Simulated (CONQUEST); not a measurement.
NbRh under changes of volume

One of the cells (15.383 Å³/atom); the others are scaled copies at fixed shape and fractional positions:

```
CELL_PARAMETERS angstrom
2.84200 0.00000 0.00000
0.00000 2.84200 0.00000
0.00000 0.00000 3.80900
ATOMIC_POSITIONS crystal
Rh 0.50000 0.50000 0.50000
Nb 0.00000 0.00000 0.00000
```

| Property | Result |
| --- | --- |
| Program | CONQUEST 1.3 |
| Functional | PBE |
| Potentials or basis | PseudoDojo NC PBE, DZP, grid of 32 × 32 × 36 points |
| k mesh | 9 × 9 × 7 |
| Occupations | fermi-dirac, width 0.05 eV |
| Spin | no spin polarisation |

| volume (Å³/atom) | energy over the lowest point (meV/atom) | pressure (GPa) |
| --- | --- | --- |
| 14.460 | ? | ? |
| 14.767 | 76.32 | 21.5 |
| 15.075 | 40.62 | 15.2 |
| 15.383 | 17.41 | 9.7 |
| 15.690 | 4.02 | 4.3 |
| 15.998 | 0.00 | 0.4 |
| 16.306 | 2.80 | -3.5 |

Problem. What does the run at 14.460 Å³/atom give?

Solution. Energy over the lowest point 123.22 meV/atom; pressure 27.9 GPa.

Worked out: A Birch-Murnaghan fit of order 3 (a polynomial in V^(-2/3)) to the other rows has its minimum at 16.02 Å³/atom with B0 = V·E''(V) = 195 GPa (rough, since the energies scatter) at fixed shape and positions, which overstates the stiffness. It gives 126.17 meV/atom at 14.460 Å³/atom, against the run's 123.22, and -dE/dV = 30.2 GPa, against 27.9.

Energies are extrapolated to zero smearing.

Caveats: the basis of atomic orbitals isn't converged, which shifts pressures, moduli and gaps.

Time and hardware: 7 timed runs behind this (PBE equation of state) needed 1.9 to 2.2 min of wall time each (median 2.1 min), on one thread of Intel Xeon at 2.8 GHz (Skylake/Cascade Lake). Launch command: `OMP_NUM_THREADS=1 Conquest`. The hosts were shared with other jobs.
